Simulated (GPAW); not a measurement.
## AlAs in GPAW: the effect of functional

AlAs:

```
As Al
1.0
     0.00000    2.83040    2.83040
     2.83040    0.00000    2.83040
     2.83040    2.83040    0.00000
As Al
1 1
Direct
  0.75000 0.75000 0.75000
  0.00000 0.00000 0.00000
```

Alike in all runs:

- Program: GPAW 26.7.0
- Task: dielectric tensor
- Cutoff: 400 eV
- Basis: pw
- k mesh: 7 × 7 × 7
- Occupations: fermi-dirac, width 0.001 eV
- Spin: no spin polarisation

```tsv
functional	potentials or basis	dielectric constant (mean)
LDA	the program's PAW data sets (release 1.2.1) made for this functional	8.89
AM05	PAW data sets generated in the run's folder for this functional	8.61
PBEsol	PAW data sets generated in the run's folder for this functional	8.78
PBE	GPAW PAW data sets (gpaw-data 1.2.1)	8.51
RPBE	the program's PAW data sets (release 1.2.1) made for this functional	?
GLLB-SC	the program's PAW data sets (release 1.2.1) made for this functional	7.43
```

Q: What does the run with functional RPBE give?

A: Dielectric constant 8.24 mean.

Caveats: the long-wavelength limit can be off by a per cent or two; a model potential gives levels but no total energy (some runs); response on these states lacks terms of the Hamiltonian (some runs).

Timing: 6 timed runs behind this (inputs of 2 atoms) took 99 s to 1.9 min of wall time each (median 1.7 min), on one thread of Arm Neoverse V1. The hosts were shared with other jobs, which can slow a run.
